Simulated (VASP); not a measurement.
CrI2, 6 atoms in the cell. Symmetry: Cmc2_1, No. 36, orthorhombic system. Conventional cell: a = 3.915 Å, b = 7.560 Å, c = 13.553 Å, α = 90.00°, β = 90.00°, γ = 90.00°. Cr (site symmetry m) is surrounded by 2 I at 1.90 to 1.93 Å. I (site symmetry m) has 1 Cr at 1.93 Å as nearest neighbours. Around I (site symmetry m) lie 1 Cr at 1.90 Å. 

| Quantity | Value |
| --- | --- |
| Program | VASP 6.6.1 |
| Task | single point |
| Functional | HSE06 |
| Potentials or basis | VASP PAW PBE potentials, release 64 (Cr_pv, I) |
| Cutoff | 450 eV |
| k mesh | 4 × 4 × 1 |
| Occupations | gaussian, width 0.05 eV |
| Spin | collinear spin, ferromagnetic start |
| Starting moments | [3.0, 3.0, 0.0, 0.0, 0.0, 0.0] μB |
| Grid for exact exchange (PRECFOCK) | Fast |
| Screening parameter | 0.2 1/A |
| Further INCAR settings | ALGO = Normal; EDIFF = 1e-07 |

Potentials or basis: VASP PAW PBE potentials, release 64 (Cr_pv, I).

Launch:

```sh
$ cat potpaw_PBE.64/Cr_pv/POTCAR potpaw_PBE.64/I/POTCAR > POTCAR
$ cp INCAR.step1 INCAR
$ mpirun -np 1 vasp_std > vasp.out
$ cp INCAR.step2 INCAR
$ mpirun -np 1 vasp_std > vasp.out
```

Hardware: 1 thread of AMD EPYC 9R45 (Zen 5) (shared host).

Estimate the wall time of this run.

Run time: 54 min on 1 thread of AMD EPYC 9R45 (Zen 5), with other jobs on the host, peak memory 0.45 GiB. Counts: scf iterations 32, k points 7.
